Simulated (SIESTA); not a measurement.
Crystal: TlF.

```
Tl F
1.0
    -1.90200    1.90200    3.06000
     1.90200   -1.90200    3.06000
     1.90200    1.90200   -3.06000
Tl F
1 1
Direct
  0.00000 0.00000 0.00000
  0.50000 0.50000 0.00000
```

```yaml
Program: SIESTA 5.4.2
Task: relaxation of cell and atoms
Functional: PBE
Potentials_or_basis: PseudoDojo 0.4 standard (PBE files)
Basis: DZP (energy shift 0.003 Ry; two zetas on semicore shells)
Grid_cutoff: 800 Ry
Energy_shift: 0.003 Ry
k_mesh: 7 × 7 × 7
Occupations: fermi-dirac, width 0.05 eV
Spin: no spin polarisation
```

At the start: pressure 2.1 GPa; volume 22.14 Å³/atom.

Question: How do energy, volume and symmetry change on relaxing?

Answer: Over 10 steps the energy falls by 29.8 meV/atom and the volume is 22.70 Å³/atom (+2.5 %); space group Fm-3m (No. 225, to 0.05 Å).

The path:
```tsv
step	energy change (eV)	largest force (eV/Å)	pressure (GPa)	volume (Å³)
1	0.0000	0.0000	2.14	44.28
2	-0.0074	0.0000	1.81	44.56
3	-0.0385	0.0000	-0.45	46.83
4	-0.0404	0.0000	-0.74	47.16
5	-0.0433	0.0000	-1.02	47.43
6	-0.0483	0.0000	-1.29	47.54
7	-0.0532	0.0000	-1.14	47.13
8	-0.0573	0.0000	-0.54	46.18
9	-0.0595	0.0000	-0.10	45.55
10	-0.0596	0.0000	0.00	45.40
```

Final structure:
```
CELL_PARAMETERS angstrom
-2.00200 2.00186 2.83182
2.00186 -2.00200 2.83182
2.00204 2.00204 -2.83191
ATOMIC_POSITIONS crystal
Tl 0.00000 0.00000 0.00000
F 0.50000 0.50000 0.00000
```

Caveat: the basis of atomic orbitals isn't converged, which shifts pressures, moduli and gaps.

Timing: the PBE cell relaxation behind this (2 atoms in its input) took 6.3 min of wall time on one thread of Arm Neoverse V2. The host was shared with other jobs, which can slow a run.
